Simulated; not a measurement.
K2NbF7 — Nb-93 nuclear quadrupole resonance

Cell: a COD entry, ions relaxed with PBE at fixed cell.

Space group P2_1/c (No. 14); a = 5.8500, b = 12.6700, c = 8.5000 Å.

```csv
site,Wyckoff,site symmetry,x,y,z
K1,4e,1,0.2379,0.4409,0.1817
K5,4e,1,0.7634,0.2820,0.4458
Nb,4e,1,0.2723,0.1274,0.2225
F13,4e,1,0.0447,0.2437,0.1993
F17,4e,1,0.4599,0.2574,0.2094
F21,4e,1,0.0429,0.1068,0.3917
F25,4e,1,0.4656,0.1093,0.4116
F29,4e,1,0.2166,0.9748,0.2190
F33,4e,1,0.1797,0.1175,0.0034
F37,4e,1,0.5606,0.0772,0.1281
```

One atom of each set is listed.

Level of theory: DFT, PBE, plane waves and PAW, scalar-relativistic, 420 eV cutoff, Γ-centred 4×2×3 k-points, Fermi–Dirac smearing 0.02 eV.

Nb-93: I = 9/2, Q = -320.0 mb (year-2017 value). Static lattice, zero field.

**Question.** At which frequencies do the Nb-93 NQR lines lie?

**Answer.** For I = 9/2 and η = 0 the lines are |C_Q|/24 times 1, 2, 3 and 4; η shifts the lowest up most. At large η the states mix, and weaker lines appear at sums of the main ones; lines under 5 % of the strongest are left out.

```
site  atoms  V_zz (10²¹ V/m²)  C_Q (MHz)     η        line frequencies (MHz)
  Nb      4              5.28      -40.9  0.50  3.18, 3.81, 4.85, 6.67, 6.99
```

Without spin–orbit coupling (the program notes it for Nb) the gradients can shift by some per cent, and by up to a factor of two, as the program warns.

The relaxation (5 steps) took 3.9 min of wall time (15 min of CPU time) and 3.3 GiB at its peak, on 4 threads of Arm Neoverse V1 (aarch64; 8 cores open to the job, memory cap 8.0 GiB, no GPU), a shared host with a load of 0.4 a core.
